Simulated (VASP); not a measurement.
# AlP (F-43m) in VASP: further runs, part 2 of 2

VASP 6.6.1. The steps go on from the part before.

### 3 Single point, BLYP

This run uses another cell than the first one, of 21.51 Å³/atom, 1.015 times its volume.

File INCAR:

```
  PREC = Accurate
  ENCUT = 500
  EDIFF = 1E-6
  ISMEAR = -1
  SIGMA = 0.05
  LREAL = False
  LASPH = True
  NELM = 120
  ALGO = Normal
  ISIF = 2
  LWAVE = False
  LCHARG = True
  GGA = B5
  ALDAX = 1.0
  AGGAX = 1.0
  AGGAC = 1.0
  ALDAC = 0.0
  LELF = True
  LVHAR = True
  NBANDS = 11
  GGA_COMPAT = False
```

File KPOINTS:

```
Automatic mesh
0
Gamma
  8 8 8
```

File POSCAR:

```
AlP
1.0
    0.0000000000      2.7808884535      2.7808884535
    2.7808884535      0.0000000000      2.7808884535
    2.7808884535      2.7808884535      0.0000000000
P Al
1 1
Direct
    0.7500000000      0.7500000000      0.7500000000
    0.0000000000      0.0000000000      0.0000000000
```

Potentials or basis: VASP PAW PBE potentials, release 64 (P, Al).

Run with:

```console
$ cat potpaw_PBE.64/P/POTCAR potpaw_PBE.64/Al/POTCAR > POTCAR
$ mpirun -np 1 vasp_std > vasp.out
```

OUTCAR:

```text
PREC = Accurate
   ENCUT = 500
   EDIFF = 1E-6
   ISMEAR = -1
   LREAL = False
   LASPH = True
   NELM = 120
   ISIF = 2
   GGA = B5

 ion  position               nearest neighbor table
   1  0.750  0.750  0.750-   2 2.41   2 2.41   2 2.41   2 2.41
   2  0.000  0.000  0.000-   1 2.41   1 2.41   1 2.41   1 2.41

  LATTYP: Found a face centered cubic cell.
 ALAT       =     5.5617769070

  Lattice vectors:

 A1 = (   0.0000000000,   2.7808884535,   2.7808884535)
 A2 = (   2.7808884535,   0.0000000000,   2.7808884535)
 A3 = (   2.7808884535,   2.7808884535,   0.0000000000)

Analysis of symmetry for initial positions (statically):
=====================================================================
 Subroutine PRICEL returns:
 Original cell was already a primitive cell.

 Routine SETGRP: Setting up the symmetry group for a
 face centered cubic supercell.

 Subroutine GETGRP returns: Found 24 space group operations
 (whereof 24 operations were pure point group operations)
 out of a pool of 48 trial point group operations.

The static configuration has the point symmetry T_d .

Analysis of symmetry for dynamics (positions and initial velocities):
=====================================================================
 Subroutine PRICEL returns:
 Original cell was already a primitive cell.

 Routine SETGRP: Setting up the symmetry group for a
 face centered cubic supercell.

 Subroutine GETGRP returns: Found 24 space group operations
 (whereof 24 operations were pure point group operations)
 out of a pool of 48 trial point group operations.

The dynamic configuration has the point symmetry T_d .

 Subroutine INISYM returns: Found 24 space group operations
 (whereof 24 operations are pure point group operations),
 and found     1 'primitive' translations

----------------------------------------------------------------------------------------

                                     Primitive cell

  volume of cell :      43.0111

  direct lattice vectors                    reciprocal lattice vectors
     0.000000000  2.780888453  2.780888453    -0.179798654  0.179798654  0.179798654
     2.780888453  0.000000000  2.780888453     0.179798654 -0.179798654  0.179798654
     2.780888453  2.780888453  0.000000000     0.179798654  0.179798654 -0.179798654

  length of vectors
     3.932770166  3.932770166  3.932770166     0.311420403  0.311420403  0.311420403

  position of ions in fractional coordinates (direct lattice)
     0.750000000  0.750000000  0.750000000
     0.000000000  0.000000000  0.000000000

  ion indices of the primitive-cell ions
   primitive index   ion index
                 1           1
                 2           2

----------------------------------------------------------------------------------------

 KPOINTS: Automatic mesh

Automatic generation of k-mesh.
 Grid dimensions read from file:
 generate k-points for:    8    8    8

 Generating k-lattice:

  Cartesian coordinates                     Fractional coordinates (reciprocal lattice)
    -0.022474832  0.022474832  0.022474832     0.125000000  0.000000000  0.000000000
     0.022474832 -0.022474832  0.022474832     0.000000000  0.125000000  0.000000000
     0.022474832  0.022474832 -0.022474832     0.000000000  0.000000000  0.125000000

  Length of vectors
     0.038927550  0.038927550  0.038927550

  Shift w.r.t. Gamma in fractional coordinates (k-lattice)
     0.000000000  0.000000000  0.000000000

 Subroutine IBZKPT returns following result:
 ===========================================

 Found     29 irreducible k-points:

 Following reciprocal coordinates:
            Coordinates               Weight
  0.000000  0.000000  0.000000      1.000000
  0.125000  0.000000  0.000000      8.000000
  0.250000  0.000000  0.000000      8.000000
  0.375000  0.000000  0.000000      8.000000
  0.500000  0.000000  0.000000      4.000000
  0.125000  0.125000  0.000000      6.000000
[... 16 lines left out ...]
  0.500000  0.250000  0.125000     48.000000
 -0.375000  0.250000  0.125000     24.000000
 [... further k-points ...]
   k-points           NKPTS =     29   k-points in BZ     NKDIM =     29   number of bands    NBANDS=     11
   number of dos      NEDOS =    301   number of ions     NIONS =      2
   total plane-waves  NPLWV =  27000
   dimension x,y,z NGX =    30 NGY =   30 NGZ =   30
   dimension x,y,z NGXF=    60 NGYF=   60 NGZF=   60
   ions per type =               1   1
   NGX,Y,Z   is equivalent  to a cutoff of  12.68, 12.68, 12.68 a.u.
   NGXF,Y,Z  is equivalent  to a cutoff of  25.36, 25.36, 25.36 a.u.
 SYSTEM =  unknown system
   PREC   = accura    normal or accurate (medium, high low for compatibility)
   ISTART =      0    job   : 0-new  1-cont  2-samecut
   ICHARG =      2    charge: 1-file 2-atom 10-const
   ISPIN  =      1    spin polarized calculation?
   LNONCOLLINEAR =      F non collinear calculations
   LSORBIT =      F    spin-orbit coupling
   LASPH  =      T    aspherical Exc in radial PAW
   ENCUT  =  500.0 eV  36.75 Ry    6.06 a.u.   7.17  7.17  7.17*2*pi/ulx,y,z
   NELM   =    120;   NELMIN=  2; NELMDL= -5     # of ELM steps
   EDIFF  = 0.1E-05   stopping-criterion for ELM
   LREAL  =      F    real-space projection
   EDIFFG = 0.1E-04   stopping-criterion for IOM
   NSW    =      0    number of steps for IOM
   IBRION =     -1    ionic relax: 0-MD 1-quasi-New 2-CG
   NFREE  =      0    steps in history (QN), initial steepest desc. (CG)
   ISIF   =      2    stress and relaxation
   ISYM   =      2    0-nonsym 1-usesym 2-fastsym
   POTIM  = 0.5000    time-step for ionic-motion
   TEBEG  =    0.0;   TEEND  =   0.0 temperature during run
   PSTRESS=    0.0 pullay stress
   NELECT =       8.0000    total number of electrons
   NUPDOWN=      -1.0000    fix difference up-down
   EMIN   =  10.00;   EMAX   =-10.00  energy-range for DOS
   EFERMI =   0.00;   METHOD = LEGACY
   ISMEAR =    -1;   SIGMA  =   0.05  broadening in eV -4-tet -1-fermi 0-gaus
   EFERMI_NEDOS =   21; number of points for ismear=-14 and -15
   IALGO  =     38    algorithm
   IMIX   =      4    mixing-type and parameters
     AMIX     =   0.40;   BMIX     =  1.00
     AMIX_MAG =   1.60;   BMIX_MAG =  1.00
  volume/ion in A,a.u.               =      21.51       145.13
  Fermi-wavevector in a.u.,A,eV,Ry     =   0.934497  1.765943 11.881760  0.873285
  Thomas-Fermi vector in A             =   2.061308
   LORBIT       =      0    0 simple, 1 ext, 2 COOP (PROOUT), +10 PAW based schemes
   GGA     = B5    functional components
   LHFCALC =     F    Hartree Fock is set to
   AEXX    =    0.0000 exact exchange contribution
   IVDW    =     0    specifies the selected vdW correction
   LEPSILON=     F    determine dielectric tensor
   LRPA    =     F    only Hartree local field effects (RPA)
 non-spin polarized calculation
  energy-cutoff  :      500.00
  volume of cell :       43.01
 maximum number of plane-waves:      1106
 NGX is ok and might be reduce to    30
   NGX = 15   NGY = 15   NGZ = 15

 number of electron       8.0000001 magnetization

 Free energy of the ion-electron system (eV)
  ---------------------------------------------------
  ext. energy  EPLUGINS =         0.00000000
  ---------------------------------------------------
  free energy    TOTEN  =        -9.14397857 eV

  energy without entropy =       -9.14397857  energy(sigma->0) =       -9.14397857

 E-fermi :   5.4528     XC(G=0):  -8.3798

 val. band max:        4.4891036861   @ k =   0.0000   0.0000   0.0000
 cond. band min:       6.4242874688   @ k =   0.5000   0.5000   0.0000
 fundamental gap:      1.9351837827
 Fermi energy:         5.4527844235

 k-point     1 :       0.0000    0.0000    0.0000
  band No.  band energies     occupation
      1      -6.6574      2.00000
      2       4.4891      2.00000
      3       4.4891      2.00000
      4       4.4891      2.00000
      5       7.3902      0.00000
      6       9.0718      0.00000
      7       9.0718      0.00000
      8       9.0718      0.00000
      9      13.4045      0.00000
     10      13.4045      0.00000
     11      14.5876      0.00000
[... 309 lines left out ...]
 k-point    24 :      -0.3750    0.2500    0.1250
  band No.  band energies     occupation
      1      -4.8621      2.00000
      2      -0.4124      2.00000
      3       2.0858      2.00000
      4       3.1323      2.00000
      5       8.4832      0.00000
      6       9.1012      0.00000
      7      11.2816      0.00000
      8      12.1417      0.00000
      9      13.3492      0.00000
     10      15.8674      0.00000
     11      16.9400      0.00000

 [... further k-points ...]

------------------------ aborting loop because EDIFF is reached ----------------------------------------

  FORCE on cell =-STRESS in cart. coord.  units (eV):
  Direction    XX          YY          ZZ          XY          YZ          ZX
  --------------------------------------------------------------------------------------
  -------------------------------------------------------------------------------------
  Total        0.0204825      0.0204825      0.0204825      0.0000000      0.0000000      0.0000000
  in kB        0.7629800      0.7629800      0.7629800      0.0000000      0.0000000      0.0000000
  external PRESSURE =       0.7629800 kB  Pullay stress =       0.0000000 kB

 VOLUME and BASIS-vectors are now :
 -----------------------------------------------------------------------------
  energy-cutoff  :      500.00
  volume of cell :       43.01
      direct lattice vectors                 reciprocal lattice vectors
     0.000000000  2.780888453  2.780888453    -0.179798654  0.179798654  0.179798654
     2.780888453  0.000000000  2.780888453     0.179798654 -0.179798654  0.179798654
     2.780888453  2.780888453  0.000000000     0.179798654  0.179798654 -0.179798654

 POSITION                                       TOTAL-FORCE (eV/Angst)
 -----------------------------------------------------------------------------------
      4.17133      4.17133      4.17133         0.000000      0.000000      0.000000
      0.00000      0.00000      0.00000        -0.000000     -0.000000     -0.000000
 -----------------------------------------------------------------------------------
    total drift:                               -0.000000     -0.000000      0.000000

  FREE ENERGIE OF THE ION-ELECTRON SYSTEM (eV)
  ---------------------------------------------------
  free  energy   TOTEN  =        -9.1439785652 eV

  energy  without entropy=       -9.1439785650  energy(sigma->0) =       -9.14397857
```

Wall time 14 s (1 thread of AMD EPYC 9R45 (Zen 5), shared host); peak memory 0.13 GiB.

Results:

```yaml
Free_energy: -9.1440 eV
Pressure: 0.1 GPa
Band_gap_on_the_k_mesh: 1.94 eV, indirect (least direct gap 2.90 eV)
```

Caveat: the PAW data sets were made with another functional, which shifts forces and pressure a little.

### 4 Relaxation of cell and atoms, PBE

This run uses another cell than the first one, of 20.25 Å³/atom, 0.956 times its volume.

File INCAR:

```
  ALGO = Normal
  EDIFF = 1E-7
  EDIFFG = -0.005
  ENCUT = 500
  GGA = PE
  GGA_COMPAT = False
  IBRION = 2
  ISIF = 3
  ISMEAR = -1
  LASPH = True
  LCHARG = False
  LREAL = False
  LWAVE = False
  NELM = 120
  NELMIN = 4
  NSW = 80
  PREC = Accurate
  SIGMA = 0.05
```

File KPOINTS:

```
k-points
0
Gamma
  8 8 8
```

File POSCAR:

```
AlP
1.0
    0.0000000000      2.7255000000      2.7255000000
    2.7255000000      0.0000000000      2.7255000000
    2.7255000000      2.7255000000      0.0000000000
P Al
1 1
Direct
    0.7500000000      0.7500000000      0.7500000000
    0.0000000000      0.0000000000      0.0000000000
```

Potentials or basis: VASP PAW PBE potentials, release 64 (P, Al).

Run with:

```console
$ cat potpaw_PBE.64/P/POTCAR potpaw_PBE.64/Al/POTCAR > POTCAR
$ mpirun -np 1 vasp_std > vasp.out
```

OUTCAR:

```text
EDIFF = 1E-7
   EDIFFG = -0.005
   ENCUT = 500
   GGA = PE
   IBRION = 2
   ISIF = 3
   ISMEAR = -1
   LASPH = True
   LREAL = False
   NELM = 120
   NELMIN = 4
   NSW = 80
   PREC = Accurate

 ion  position               nearest neighbor table
   1  0.750  0.750  0.750-   2 2.36   2 2.36   2 2.36   2 2.36
   2  0.000  0.000  0.000-   1 2.36   1 2.36   1 2.36   1 2.36

  LATTYP: Found a face centered cubic cell.
 ALAT       =     5.4510000000

  Lattice vectors:

 A1 = (   0.0000000000,   2.7255000000,   2.7255000000)
 A2 = (   2.7255000000,   0.0000000000,   2.7255000000)
 A3 = (   2.7255000000,   2.7255000000,   0.0000000000)

Analysis of symmetry for initial positions (statically):
=====================================================================
 Subroutine PRICEL returns:
 Original cell was already a primitive cell.

 Routine SETGRP: Setting up the symmetry group for a
 face centered cubic supercell.

 Subroutine GETGRP returns: Found 24 space group operations
 (whereof 24 operations were pure point group operations)
 out of a pool of 48 trial point group operations.

The static configuration has the point symmetry T_d .

Analysis of symmetry for dynamics (positions and initial velocities):
=====================================================================
 Subroutine PRICEL returns:
[... 227 lines left out ...]
--------------------------------------- Ionic step        3  -------------------------------------------

 number of electron       8.0000001 magnetization

 Free energy of the ion-electron system (eV)
  ---------------------------------------------------
  ext. energy  EPLUGINS =         0.00000000
  ---------------------------------------------------
  free energy    TOTEN  =       -10.37660451 eV

  energy without entropy =      -10.37660451  energy(sigma->0) =      -10.37660451

 E-fermi :   5.1788     XC(G=0):  -9.1122

 val. band max:        4.3548670407   @ k =   0.0000   0.0000   0.0000
 cond. band min:       5.9826311793   @ k =   0.5000   0.5000   0.0000
 fundamental gap:      1.6277641386
 Fermi energy:         5.1787518239

 k-point     1 :       0.0000    0.0000    0.0000
  band No.  band energies     occupation
      1      -7.0093      2.00000
      2       4.3549      2.00000
      3       4.3549      2.00000
      4       4.3549      2.00000
      5       7.4483      0.00000
      6       8.8812      0.00000
      7       8.8812      0.00000
      8       8.8812      0.00000
[... 243 lines left out ...]
 k-point    24 :      -0.3750    0.2500    0.1250
  band No.  band energies     occupation
      1      -5.0895      2.00000
      2      -0.7222      2.00000
      3       1.8178      2.00000
      4       2.9102      2.00000
      5       8.2753      0.00000
      6       8.8529      0.00000
      7      11.1633      0.00000
      8      11.9784      0.00000

 [... further k-points ...]

------------------------ aborting loop because EDIFF is reached ----------------------------------------

  FORCE on cell =-STRESS in cart. coord.  units (eV):
  Direction    XX          YY          ZZ          XY          YZ          ZX
  --------------------------------------------------------------------------------------
  -------------------------------------------------------------------------------------
  Total        0.0009073      0.0009073      0.0009073      0.0000000      0.0000000      0.0000000
  in kB        0.0348441      0.0348441      0.0348441      0.0000000      0.0000000      0.0000000
  external PRESSURE =       0.0348441 kB  Pullay stress =       0.0000000 kB
[... 17 lines left out ...]
  FREE ENERGIE OF THE ION-ELECTRON SYSTEM (eV)
  ---------------------------------------------------
  free  energy   TOTEN  =       -10.3766045111 eV

  energy  without entropy=      -10.3766045089  energy(sigma->0) =      -10.37660451

 reached required accuracy - stopping structural energy minimisation
```

OSZICAR:

```text
N       E                     dE             d eps       ncg     rms          rms(c)
DAV:   1     0.124813066202E+02    0.12481E+02   -0.30703E+03   464   0.726E+02
DAV:   2    -0.101779081503E+02   -0.22659E+02   -0.21437E+02   640   0.912E+01
DAV:   3    -0.107170109831E+02   -0.53910E+00   -0.53910E+00   616   0.183E+01
[... 27 lines left out ...]
DAV:   4    -0.103766161861E+02    0.37241E-04   -0.60917E-05   568   0.565E-02    0.456E-02
DAV:   5    -0.103766032880E+02    0.12898E-04   -0.21498E-05   536   0.280E-02    0.186E-02
DAV:   6    -0.103766042322E+02   -0.94422E-06   -0.97552E-07   616   0.759E-03    0.687E-03
DAV:   7    -0.103766045890E+02   -0.35678E-06   -0.19887E-07   496   0.280E-03    0.241E-03
DAV:   8    -0.103766045111E+02    0.77965E-07   -0.45124E-09   232   0.504E-04
   3 F= -.10376605E+02 E0= -.10376605E+02  d E =-.983732E-02
```

CONTCAR:

```text
AlP
   1.00000000000000
     0.0000000000000000    2.7527824859663932    2.7527824859663932
     2.7527824859663932    0.0000000000000000    2.7527824859663932
     2.7527824859663932    2.7527824859663932    0.0000000000000000
  P               Al
     1     1
Direct
     0.7500000000000000    0.7500000000000000    0.7500000000000000
     0.0000000000000000    0.0000000000000000    0.0000000000000000

  0.00000000E+00  0.00000000E+00  0.00000000E+00
  0.00000000E+00  0.00000000E+00  0.00000000E+00
```

Run time: 12 s. Hardware: 1 thread of AMD EPYC 9R45 (Zen 5), shared host; peak memory 0.12 GiB.

What came out:

```
Free energy                            : -10.3766 eV
Relaxed volume                         : 20.86 Å³/atom
Relaxed cell                           : a = 3.893 Å, b = 3.893 Å, c = 3.893 Å, α = 60.00°, β = 60.00°, γ = 60.00°
Space group after relaxing (to 0.05 Å) : F-43m (No. 216)
Energy gained by relaxing              : 4.9 meV/atom
Ionic steps                            : 3
Pressure after relaxing                : 0.0 GPa
Band gap on the k mesh                 : 1.63 eV, indirect (least direct gap 3.09 eV)
```

Step by step:
```
step  energy change (eV)  largest force (eV/Å)  pressure (GPa)  volume (Å³)
   1              0.0000                0.0000            2.64        40.49
   2             -0.0064                0.0000           -1.43        42.48
   3             -0.0098                0.0000            0.00        41.72
```

Final structure:
```
P Al
1.0
     0.00000    2.75278    2.75278
     2.75278    0.00000    2.75278
     2.75278    2.75278    0.00000
P Al
1 1
Direct
  0.75000 0.75000 0.75000
  0.00000 0.00000 0.00000
```

### 5 The runs side by side

| task | level | cell | gap on the mesh (eV) | pressure (GPa) |
| --- | --- | --- | --- | --- |
| single point | revPBE | a = 3.913 Å, angles 60.0°, 2 atoms | 1.72 | -0.2 |
| single point | BLYP | a = 3.933 Å, angles 60.0°, 2 atoms | 1.94 | 0.1 |
| relaxation of cell and atoms | PBE | relaxed from a = 3.854 Å, angles 60.0°, 2 atoms | 1.63 | 0.0 |

Alike in all rows: potentials or basis VASP PAW PBE potentials, release 64 (P, Al); no spin polarisation; k mesh 8 × 8 × 8; cutoff (eV) 500; smearing fermi-dirac 0.05 eV.

Caveats: the PAW data sets were made with another functional, which shifts forces and pressure a little (some runs).

Absolute energies hang on the potentials; compare differences alone.

### 6 Against experiment

Step 2. Measured gap of AlP: 2.505 eV (indirect; 4.2 K; a printed reference work, data compilation). This calculation gives 1.72 eV (-0.79 eV). The value is that of revPBE on a finite k mesh, which can miss the band edges, without temperature or zero-point motion. Semilocal functionals fall short of measured gaps as a rule.

Step 3. Against the measured gap of AlP, 2.505 eV (indirect; 4.2 K; a printed reference work, data compilation), the calculated 1.94 eV is off by -0.57 eV. The value is that of BLYP on a finite k mesh, which can miss the band edges, without temperature or zero-point motion. Semilocal functionals fall short of measured gaps as a rule.
